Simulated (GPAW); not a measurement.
Here is a GPAW 26.7.0 calculation.

run.py

```python
from ase.dft.bandgap import bandgap
from ase.io import read, write
from ase.units import GPa
from gpaw import GPAW, PW, setup_paths

setup_paths.insert(0, '.')

atoms = read('Cu2O.xyz')

calc = GPAW(mode=PW(800),
            xc='LDA',
            kpts={'size': (5, 5, 5), 'gamma': True},
            occupations={'name': 'fermi-dirac', 'width': 0.05},
            setups={'Cu': 'jth', 'O': 'jth'},
            nbands=-23,
            convergence={'density': 1e-05, 'energy': 1e-05},
            maxiter=150,
            txt='gpaw.txt')
atoms.calc = calc
energy = atoms.get_potential_energy()
forces = atoms.get_forces()
stress = atoms.get_stress()
calc.write('gs.gpw')
write('result.traj', atoms)
print(f'Energy: {energy:.6f} eV')
print('Forces (eV/A):')
print(forces.round(4))
print('Stress (GPa):', (stress / GPa).round(3))
print('Fermi level:', round(calc.get_fermi_level(), 4), 'eV')
print(f'Gap: {bandgap(calc)[0]:.4f} eV, direct: {bandgap(calc, direct=True)[0]:.4f} eV')

path = atoms.cell.bandpath('GXMGRX,MR', npoints=80, eps=1e-4)
bs_calc = calc.fixed_density(kpts=path, symmetry='off', nbands=-36,
                             convergence={'bands': 'CBM+6.0', 'eigenstates': 1e-6}, txt='bands.txt')
bs = bs_calc.band_structure()
bs.write('bs.json')
print(f'Gap on the path: {bandgap(bs_calc)[0]:.4f} eV')
```

Contents of Cu2O.xyz:

```xyz
6
Lattice="4.2600000000 0.0000000000 0.0000000000 0.0000000000 4.2600000000 0.0000000000 0.0000000000 0.0000000000 4.2600000000" Properties=species:S:1:pos:R:3 pbc="T T T"
Cu     3.1950000000      1.0650000000      3.1950000000
Cu     3.1950000000      3.1950000000      1.0650000000
Cu     1.0650000000      3.1950000000      3.1950000000
Cu     1.0650000000      1.0650000000      1.0650000000
O      2.1300000000      2.1300000000      2.1300000000
O      0.0000000000      0.0000000000      0.0000000000
```

Potentials or basis: JTH PAW 2.0, LDA, pw.

Command:

```bash
$ OMP_NUM_THREADS=1 python run.py
```

Question: Estimate the band gap on the k mesh.

Answer: 0.54 eV, direct.

Question: Predict the pressure.

Answer: -8.5 GPa.

Levels at the corners of the path, in eV from the valence-band top:
```csv
point,band 42,band 43,band 44,band 45,band 46,band 47
Γ,0.00,0.00,0.00,0.54,1.19,1.19
X,-1.19,-0.41,-0.41,2.26,2.26,4.19
M,-1.20,-0.67,-0.67,1.89,1.89,3.84
Γ,0.00,0.00,0.00,0.54,1.19,1.19
R,-0.57,-0.57,-0.57,2.41,2.41,2.41
X,-1.19,-0.41,-0.41,2.26,2.26,4.19
M,-1.20,-0.67,-0.67,1.89,1.89,3.84
R,-0.57,-0.57,-0.57,2.41,2.41,2.41
```

Caveat: the program truncates these outside data sets.

**The experiment to reproduce.**

From “Importance of surface oxygen vacancies for ultrafast hot carrier relaxation and transport in Cu2O”, 2021, arxiv:2103.03167, for a bulk crystal of Cu2O: band gap 2.17 eV (direct).

Against the measured gap of Cu2O, 2.17 eV (direct; quoted in “Importance of surface oxygen vacancies for ultrafast hot carrier relaxation and transport in Cu2O”, 2021, arxiv:2103.03167), the calculated 0.54 eV is off by -1.63 eV. So large a miss can be the level of theory's own, or it may mean another phase, state or a wrong row. The value is that of LDA, without temperature or zero-point motion. Semilocal functionals fall short of measured gaps as a rule.

The LDA band structure behind this (6 atoms in its input) took 4.6 min of wall time on one thread of Intel Xeon Platinum 8175M (Skylake/Cascade Lake). The host was shared with other jobs.
